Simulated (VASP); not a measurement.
Here is a VASP 6.6.1 calculation.

Contents of INCAR:

```
SYSTEM = VO2
PREC = Accurate
ENCUT = 520
EDIFF = 1E-7
ISMEAR = -1
SIGMA = 0.05
LREAL = .False.
LASPH = .True.
NELM = 150
ALGO = Normal
ISIF = 2
LWAVE = .False.
LCHARG = .False.
ISPIN = 2
MAGMOM = 2 0 0
LORBIT = 11
LMAXMIX = 4
GGA = PS
NBANDS = 24
```

File KPOINTS:

```
regular mesh
0
Gamma
  10 10 6
  0 0 0
```

POSCAR

```
VO2
1.0
    2.5120750000     -1.5335970000      0.0000000000
    2.5120750000      1.5335970000      0.0000000000
   -1.5529080000      0.0000000000      4.8032290000
V O
1 2
Direct
    0.0000000000      0.0000000000      0.0000000000
    0.2616710000      0.2616710000      0.7989200000
    0.7383290000      0.7383290000      0.2010800000
```

Potentials or basis: VASP PAW PBE potentials, release 64 (V_sv, O).

Command:

```bash
$ cat potpaw_PBE.64/V_sv/POTCAR potpaw_PBE.64/O/POTCAR > POTCAR
$ mpirun -np 1 vasp_std > vasp.out
```

Q: Predict the band gap on the k mesh.

A: None (metal or under the smearing width).

Q: Estimate the net moment.

A: 1.00 μB per cell.

Q: Estimate the site moments.

A: V +1.03; O -0.04 μB.

Stress tensor (GPa, compression positive):
```
-13.01   0.00  -2.23
  0.00 -18.13   0.00
 -2.23   0.00  -6.13
```

Caveat: the PAW data sets were made with another functional, which shifts forces and pressure a little; semilocal functionals often make such compounds metallic where correlation or magnetic order opens a gap, which also shifts bond lengths. With open d or f shells a metallic result of PBEsol can be an artefact of self-interaction; +U or a hybrid may open a gap.

The PBEsol single point behind this (3 atoms in its input) took 2 min of wall time on one MPI rank of Intel Xeon 6975P-C (Granite Rapids). The host was shared with other jobs.
